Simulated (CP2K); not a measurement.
The system is SiO2.

```
Si O
1.0
     6.93329    0.00000    0.00000
    -5.16163    4.62905    0.00000
    -2.36633   -1.74790    6.27821
Si O
4 8
Direct
  0.14340 0.89817 0.04157
  0.85660 0.10183 0.95843
  0.14340 0.60183 0.74523
  0.85660 0.39817 0.25477
  0.90569 0.90569 0.00000
  0.90569 0.40569 0.50000
  0.03390 0.70843 0.82547
  0.88296 0.20843 0.17453
  0.12464 0.73590 0.23008
  0.50582 0.89456 0.76992
  0.12464 0.39456 0.88874
  0.50582 0.23590 0.11126
```

Base run:

```yaml
Program: CP2K 2026.2
Functional: TASK
Potentials_or_basis: POTENTIAL_UZH Si GTH-PBE-q4, O GTH-PBE-q6; DZVP-MOLOPT-PBE-GTH basis
Density_cutoff: 11565 eV
k_mesh: 5 × 5 × 5
Occupations: fermi-dirac, width 0.05 eV
Spin: no spin polarisation
```

Its results: band gap on the k mesh 8.31 eV, indirect (least direct gap 8.57 eV); pressure 2.3 GPa; largest force 0.333 eV/Å.

Task: The run is repeated on the same cell with these changes: functional from TASK to LDA. What comes out?

Result: Band gap on the k mesh 6.35 eV, indirect (least direct gap 6.63 eV); pressure 2.2 GPa; largest force 0.415 eV/Å.

TASK gives the wider gap, since meta-GGAs in the generalised Kohn-Sham scheme recover part of the derivative discontinuity.

Caveats: the potentials were made for another functional, which shifts forces and pressure; an odd mesh through Γ misses points on the zone boundary, where band edges often lie; the basis of atomic orbitals isn't converged, which shifts pressures, moduli and gaps.

Wall time of the runs with 12 atoms in the input: LDA single point, 63 s; TASK single point, 2.4 min. They ran on 2 MPI ranks of Arm Neoverse V1. Launch command: `OMP_NUM_THREADS=1 mpirun -n 2 cp2k.psmp -i sio2_scf.inp -o sio2_scf.out`. This isn't a like-for-like benchmark. The hosts were shared with other jobs, which can slow a run.
